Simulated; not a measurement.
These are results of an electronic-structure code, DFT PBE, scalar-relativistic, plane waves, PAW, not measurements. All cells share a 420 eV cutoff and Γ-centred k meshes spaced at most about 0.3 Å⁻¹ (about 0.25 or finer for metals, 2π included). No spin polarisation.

Each guess is relaxed in cell and atoms at zero pressure, on a coarse mesh first where it starts far from rest and then on a converged one. The steps can't lower the symmetry of the start, but it can rise. Energies are static (0 K, no zero-point motion).

Two unrelaxed guesses for Y2Cl3:

A.

```
Y Cl
1.0
     4.77338    0.00000    0.00000
    -2.38669    4.13387    0.00000
     0.00000    0.00000    7.48405
Y Cl
2 3
Direct
  0.00000 0.00000 0.77233
  0.00000 0.00000 0.22767
  0.50000 0.00000 0.00000
  0.00000 0.50000 0.00000
  0.50000 0.50000 0.00000
```

B.

```
Y Cl
1.0
     4.53854    0.00000    0.00000
    -2.26927    3.93049    0.00000
     0.00000    0.00000   13.57163
Y Cl
4 6
Cartesian
  0.0000 2.6203 1.9407
  2.2693 1.3102 8.7266
  0.0000 2.6203 4.8451
  2.2693 1.3102 11.6309
  0.0000 0.0000 3.3929
  0.0000 0.0000 10.1787
  0.0000 2.6203 12.6216
  2.2693 1.3102 5.8358
  0.0000 2.6203 7.7358
  2.2693 1.3102 0.9500
```

Question: Which guess leads to the lower structure, and by how much?

Answer: B ends lower, by 1.20 eV/atom. A: P6/mmm at 29.5 Å³/atom → P6/mmm at 36.6 Å³/atom; B: P6_3/mmc at 24.2 Å³/atom → P6_3/mmc at 25.6 Å³/atom. Counting Cl atoms around Y (those within 1.25 times the shortest such distance or 1.15 times the sum of covalent radii), the end of A and the end of B both have Y 6. End of A. Conventional cell: a = 5.825 Å, c = 6.231 Å. Y has 1 Y at 2.81 Å, 6 Cl at 3.23 Å and 1 Y at 3.42 Å; Cl is surrounded by 4 Cl at 2.91 Å and 4 Y at 3.23 Å. End of B. Conventional cell: a = 3.573 Å, c = 23.145 Å. Y is surrounded by 3 Cl at 2.73 Å and 3 Cl at 2.89 Å; Cl on a site of symmetry -6m2 has 6 Y at 2.89 Å; Cl on a site of symmetry 3m has 3 Y at 2.73 Å.

Ends held by symmetry can be saddle points. Neither end is the lowest form computed: that has space group C2/m (No. 12), is reached from a Materials Project cell and lies 232 meV/atom below the better end. No dispersion correction is applied, so the spacing and binding between layers, chains or molecules are poorly described (P6_3/mmc), and this can change margins and order among such cells. In P6/mmm an odd number of electrons in the primitive cell allows no gap without spin; a larger cell or a magnetic state could open one. A magnetic state wasn't ruled out in cells without spin, among them P6/mmm. Some structure types and database cells were kept out of the candidates from the start, so a known form may be missing.
